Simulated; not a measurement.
# Zn2InGaO5: Quadrupolar parameters

The cell is a Materials Project structure (computed, not necessarily an observed phase), atoms as given.

Space group P6_3/mmc (No. 194); a = 3.3461, c = 22.7455 Å, γ = 120.00°.

```csv
site,Wyckoff,site symmetry,x,y,z
Zn,4f,3m.,0.3333,0.6667,0.6354
In,2a,-3m.,0.0000,0.0000,0.5000
Ga,2b,-6m2,0.0000,0.0000,0.7500
O9,4f,3m.,0.3333,0.6667,0.5481
O10,4e,3m.,0.0000,0.0000,0.6622
O11,2d,-6m2,0.3333,0.6667,0.7500
```

One atom of each set is listed.

Computed with an electronic-structure code: DFT, r2SCAN, plane waves and PAW (field gradients read without the response of the frozen cores, which leaves them typically 4 to 6 % off), scalar-relativistic, 500 eV cutoff, Γ-centred 7×7×1 k-points, Fermi–Dirac smearing 0.02 eV.

C_Q = eQV_zz/h, which is 24.18 MHz for Q = 1 b and V_zz = 10²¹ V/m²; η = (V_xx − V_yy)/V_zz. ν_Q = 3|C_Q|/[2I(2I − 1)].

Zn-67: I = 5/2, Q = 122.0 mb; In-113: I = 9/2, Q = 761.0 mb; ⁷¹Ga: I = 3/2, Q = 107.0 mb; ¹⁷O: I = 5/2, Q = -25.58 mb. Q values from Pyykkö, Mol. Phys. 116, 1328 (2018).

| site | atoms | first shell | C_Q (MHz) | η | ν_Q (MHz) |
| --- | --- | --- | --- | --- | --- |
| Zn | 4 | 4 O at 1.99–2.03 Å; also 1 O at 2.61 Å | -1.80 | 0.00 | 0.270 |
| In | 2 | 6 O at 2.22 Å | 117 | 0.00 | 4.88 |
| Ga | 2 | 5 O at 1.93–2.00 Å | -10.2 | 0.00 | 5.10 |
| O9 | 4 | 1 Zn at 1.99 Å, 3 In at 2.22 Å | -0.563 | 0.00 | 0.085 |
| O10 | 4 | 1 Ga at 2.00 Å, 3 Zn at 2.03 Å | -0.888 | 0.00 | 0.133 |
| O11 | 2 | 3 Ga at 1.93 Å; also 2 Zn at 2.61 Å | 6.75 | 0.00 | 1.01 |

An axis of threefold or higher order runs through Zn, In, Ga, O9, O10 and O11, so V_zz lies along it and η is zero.

At this cell the r2SCAN pressure is -7 GPa, so with r2SCAN the cell would shrink if it were relaxed. The entry's cell may itself be off. Without spin–orbit coupling (the program notes it for In) the gradients can shift by some per cent, and by up to a factor of two, as the program warns.

Run time: the run behind this (18 atoms in its input) took 19 s of wall time on one thread of Intel Xeon 6975P-C (Granite Rapids), with a peak memory of 1.1 GiB. Command: `dft run input.yaml --threads 1 --pin off --max-ram 3072MiB --backend cpu --events-out ev --progress --plain --runs-dir out`. The host was shared, and the program was a development build.
